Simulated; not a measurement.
# Bands of ZrRh

```
Zr Rh
1.0
     3.29500    0.00000    0.00000
     0.00000    3.29500    0.00000
     0.00000    0.00000    3.29500
Zr Rh
1 1
Direct
  0.50000 0.50000 0.50000
  0.00000 0.00000 0.00000
```

Atoms are numbered in the order listed.

The cell is COD entry 1523579, as deposited and not checked against the literature; nothing was relaxed.

Spin polarisation is left out, and whether a magnetic state lies lower isn't shown here.

The calculation used an electronic-structure code, DFT, PBE, all-electron LAPW, scalar-relativistic.

Sampling and basis: a Γ-centred 11×11×11 k mesh, Fermi–Dirac smearing of 0.05 eV, basis error target 1 meV/atom, no spin polarisation.

Points in fractions of the reciprocal vectors of this cell: Γ (0, 0, 0), X (0, 0.5, 0), M (0.5, 0.5, 0), R (0.5, 0.5, 0.5). The path joins them by straight lines in the order Γ–X–M–Γ–R–X–R–M; legs that retrace an earlier one aren't tabulated. Energies are in eV from the Fermi level.

**Question.** Is there a gap?

**Answer.** none: with an odd electron count and no spin polarisation the bands can't all be full, a metal in this set-up (spin order or a larger cell could open a gap).

**Question.** List the levels between -14 and 2.5 eV at the symmetry points.

**Answer.** 
Γ: -6.89, -4.87 (×2), -2.29 (×3), 1.07 (×2)
X: -3.89, -3.51, -3.49, -2.38 (×2), -1.77, -1.19, 0.20, 0.80 (×2)
M: -5.01, -4.79, -3.47 (×2), -0.97, -0.25, 1.15 (×2), 1.70
R: -3.21 (×3), -2.14 (×3), -0.92 (×2)

The run behind this (2 atoms in its input) took 31 s of wall time on one thread (processor not recorded). The program was a development build.
